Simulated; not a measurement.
## What DFT gives for LiRhO2

```
Rh Li O
1.0
     1.50549    0.86919    4.75243
    -1.50549    0.86919    4.75243
     0.00000   -1.73839    4.75243
Rh Li O
1 1 2
Cartesian
  0.0000 0.0000 0.0000
  0.0000 0.0000 7.1286
  0.0000 0.0000 3.5643
  0.0000 0.0000 10.6930
```

Method: r2SCAN, no spin polarisation; PAW, plane waves to 500 eV, 10×10×10 Γ-centred mesh, gaussian occupations (width 0.0327 eV), atoms fixed.

Q: How is the charge shared?

A: Bader charges in e: Li +0.91, Rh +1.26, O -1.09. In the mean Rh gives up most and O takes most.

Q: Is it stable against the elements?

A: -1.39 eV an atom against the elements' usual phases (free molecules for gases, crystals otherwise, with no correction for O₂ or N₂), so it is bound against them; other compounds may still compete. Relaxing would lower it.

Q: What do density and ELF say about some of the short contacts?

A: Rh–O at 2.11 Å: least valence density 0.60 e/Å³ and ELF 0.14 there. Li–O at 2.11 Å: least valence density 0.12 e/Å³ and ELF 0.02 there, a closed-shell (ionic or weak) contact. Both are smooth PAW fields, read partly inside the augmentation spheres.

Q: Which orbitals make up the band edges?

A: Within 0.7 eV of the edges, the states project mainly on Rh d (75 %) and O p (23 %) below the gap and on Rh d (60 %) and O p (33 %) above it.

Q: What does the stress say?

A: The pressure is -5.9 GPa (compression positive), so with the atoms held at these fractions the cell would first shrink; the forces are large, so a full relaxation may end otherwise. The principal stresses -8.5, -4.7, -4.7 GPa differ, so its shape would change too.

Q: Where is the largest force?

A: The largest is on O3 (and as large on other atoms): 1.39 eV/Å, components (0.00, 0.00, 1.39). It makes 56° with the line to a nearest neighbour, Rh1 at 2.11 Å.

Q: What is the band gap?

A: The gap is 1.72 eV, indirect (the least direct gap found is 1.74 eV). A semilocal functional usually gives too small a gap.

Origin: a database entry at a rescaled volume.

Time and hardware: the run behind this (4 atoms in its input) took 33 s on one thread (processor not recorded). The program was a development build.
